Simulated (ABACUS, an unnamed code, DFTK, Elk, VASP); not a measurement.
Fitting the PBE energy curve of Pb

Symmetry: Fm-3m, No. 225, cubic system. The conventional cell has a = 4.950 Å, b = 4.950 Å, c = 4.950 Å, α = 90.00°, β = 90.00°, γ = 90.00°. Pb (site symmetry m-3m) has 12 Pb at 3.50 Å as nearest neighbours.

The cell was scaled at fixed shape and fractions and run with VASP, PBE PAW files Pb_d, 520 eV; PBE, k mesh 9 × 9 × 9 on the cell of 1 atom, fermi-dirac occupations of 0.05 eV, no spin polarisation, no spin-orbit coupling. Energies are those that the program minimises, any entropy of the smearing included. For a metal such a mesh isn't converged to the digits shown.

```tsv
V (Å³/atom)	energy over the lowest row (meV/atom)
28.5032	56.10
29.1097	?
29.7161	20.99
30.3226	10.30
30.9290	3.56
31.5355	0.26
32.1419	0.00
```

**Question.** Fit the third-order Birch-Murnaghan form, give V0, B0 and B′, and predict the energy left open.

**Answer.** With y = (V0/V)^(2/3), E = E0 + (9 V0 B0/16) [(y - 1)³ B′ + (y - 1)² (6 - 4y)]. Least squares through the rows shown give V0 = 31.8882 Å³/atom, E0 = -0.24 meV, B0 = 39.52 GPa (1 eV/Å³ = 160.218 GPa) and B′ = 5.42, with a largest miss of 0.02 meV. At V = 29.1097 the form with these constants gives 36.05 meV; the run gave 36.06 meV an atom. Other set-ups at this level, from all their volumes (Å³/atom, GPa): ABACUS, PseudoDojo NC SR 0.4.1 PBE standard, plane waves: V0 31.868, B0 39.75; the unnamed code, unnamed-code PAW (earlier soft set): V0 31.876, B0 39.72; DFTK, PseudoDojo SR PBE 0.4.1 standard (PBE): V0 31.872, B0 39.74; Elk, all-electron APW+lo, large basis: V0 31.922, B0 38.9. Measured volume: 30.32 Å³/atom at 298.15 K (COD entry, doi:10.1063/1.1698520), so the fit lies +5.2 % from it. The runs are for a static lattice.

The fit describes a soft metal that stiffens under compression. Lead's 6s pair is held low by scalar-relativistic contraction and adds little to cohesion, so bonding rests mainly on two 6p electrons per atom. Squeezing the lattice raises their kinetic energy and the overlap repulsion between cores, hence the positive B′.

The equilibrium volume is too large by far more than the spread among the codes, which points away from the PAW data or basis as the main cause. PBE's usual underbinding of heavy metals is a likely source, but the missing spin-orbit coupling, strong in the 6p shell, may also contribute, and these runs can't separate the two. Thermal expansion already enlarges the measured volume, so a comparison with the cold lattice would widen the discrepancy.

The close match for the omitted energy confirms a smooth interpolation under compression. It says little about the expanded side, where only one fitted point lies beyond the minimum.

Run times:

- unnamed code: 4.9 s of wall time on 1 thread of an Intel Xeon at 2.3 GHz.

Each run was timed once on a shared host, so it is rough. The unnamed code's time covers its whole scan over volumes. A time includes anything else that the run computed. The unnamed code was a development build.
